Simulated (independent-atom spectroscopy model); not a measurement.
Simulated characterisation of Li₂ZnSnS₄

Density 3.075 g/cm³ (from a DFT-relaxed cell); formula mass 326 g/mol; mass fractions Li 4.3 %, Zn 20.0 %, Sn 36.4 %, S 39.3 %.

**Electron mean free paths.** Computed with TPP-2M (inelastic) and free-atom Dirac partial waves (elastic, transport); the effective attenuation length for overlayers is L = λ(1 − 0.738 ω) with albedo ω = λ/(λ + λ_tr). The TPP-2M gap parameter is set to 0, which shortens the paths if the solid is an insulator. Both formulas are extrapolated above 2 keV.

TPP-2M valence count per formula unit: 42; free-electron plasmon energy 18.1 eV.

```csv
energy (eV),inelastic λ (nm),elastic (nm),transport (nm),albedo,attenuation length (nm)
200,0.731,0.689,1.96,0.272,0.584
300,0.939,0.842,2.82,0.249,0.766
1400,2.92,2.09,17.7,0.141,2.61
1660,3.34,2.33,22.4,0.130,3.02
3000,5.40,3.44,52.5,0.093,5.03
5000,8.26,4.92,114,0.068,7.85
8000,12.3,6.98,239,0.049,11.9
9560,14.3,7.96,317,0.043,13.9
```

**Core-loss edges.** Simulated for a thin specimen: atoms × partial cross section (first Born approximation, Dirac-Hartree-Slater continuum), single scattering, no white lines or giant resonances. Listed are K, p, d and f edges from 35 to 3200 eV; where a pair is split by more than 0.35 of the window only the lower edge is given, and overlap of windows is ignored.

Conditions: 80 keV beam, collection semi-angle 20 mrad, window 200 eV.

```csv
edge (eV),assignment,relative intensity,cross section (b)
55,Li K,63.2,125000
84,"Sn N2,3",11.9,47300
89,"Zn M2,3",12.1,48000
162,"S L2,3",100.0,99100
485,"Sn M4,5",7.1,28200
715,"Sn M2,3",0.66,2640
1022,"Zn L2,3",0.65,2570
2472,S K,0.058,57.6
```

**Photoelectron survey.** Simulated survey. Each area is atoms × Dirac-Hartree-Slater cross section × dipole angular factor (unpolarised light) × TPP-2M mean free path, with flat transmission and tabulated elemental binding energies, so there are no chemical shifts. The TPP-2M gap parameter is set to 0, which shortens the paths if the solid is an insulator. Listed are full shells bound by more than 14 eV, with kinetic energy above 150 eV and area above 1 % of the strongest (a doublet is listed only if both partners pass the cuts on binding and kinetic energy, and then whole if its stronger partner passes 1 %); Auger lines and the 2s levels of N, O and F are left out, and shallow levels are bands in real solids.

Conditions: photon energy 1486.7 eV, 54.7° between source and analyser.

Peaks as binding energy (eV) (assignment, relative intensity): 23.9 (Sn 4d5/2, 14.6), 24.9 (Sn 4d3/2, 10.2), 54.7 (Li 1s, 1.0), 83.6 (Sn 4p, 23.7), 88.6 (Zn 3p3/2, 16.7), 91.4 (Zn 3p1/2, 8.7), 137.1 (Sn 4s, 6.9), 139.8 (Zn 3s, 9.1), 162.5 (S 2p3/2, 37.6), 163.6 (S 2p1/2, 19.2), 230.9 (S 2s, 47.4), 484.9 (Sn 3d5/2, 100.0), 493.2 (Sn 3d3/2, 68.7), 714.6 (Sn 3p3/2, 53.4), 756.5 (Sn 3p1/2, 25.0), 884.7 (Sn 3s, 15.7), 1021.8 (Zn 2p3/2, 73.6), 1044.9 (Zn 2p1/2, 36.6), 1196.2 (Zn 2s, 16.7).

**Electron-excited X-ray lines.** Simulated for a thin foil from relativistic binary-encounter-Bethe cross sections with tabulated yields, Coster-Kronig feeding and branching; no absorption or detector response. Only a fixed set of main lines is modelled (Kα, Kβ; from Sc Lℓ, Lη, Lα, Lβ1-4,6,15, Lγ1-3; from Gd Mα and Mβ, which are rough), and Siegbahn partners within 80 eV are merged at their weighted mean. Lines under 0.5 % are left out.

Conditions: 200 keV beam, spectrum up to 20 keV.

| energy (keV) | assignment | relative intensity |
| --- | --- | --- |
| 0.884 | Zn Lℓ | 1.5 |
| 0.907 | Zn Lη | 0.53 |
| 1.012 | Zn Lα1,2 | 26.4 |
| 1.035 | Zn Lβ1 | 10.3 |
| 1.107 | Zn Lβ3,4 | 1.4 |
| 2.307 | S Kα1,2 | 100.0 |
| 2.464 | S Kβ1,3 | 6.2 |
| 3.045 | Sn Lℓ | 0.98 |
| 3.443 | Sn Lα1,2 | 26.3 |
| 3.663 | Sn Lβ1 | 11.1 |
| 3.734 | Sn Lβ3,4 | 4.6 |
| 3.905 | Sn Lβ2,15 | 3.1 |
| 4.132 | Sn Lγ1 | 1.3 |
| 4.376 | Sn Lγ2,3 | 0.92 |
| 8.631 | Zn Kα1,2 | 24.7 |
| 9.572 | Zn Kβ1,3 | 3.4 |
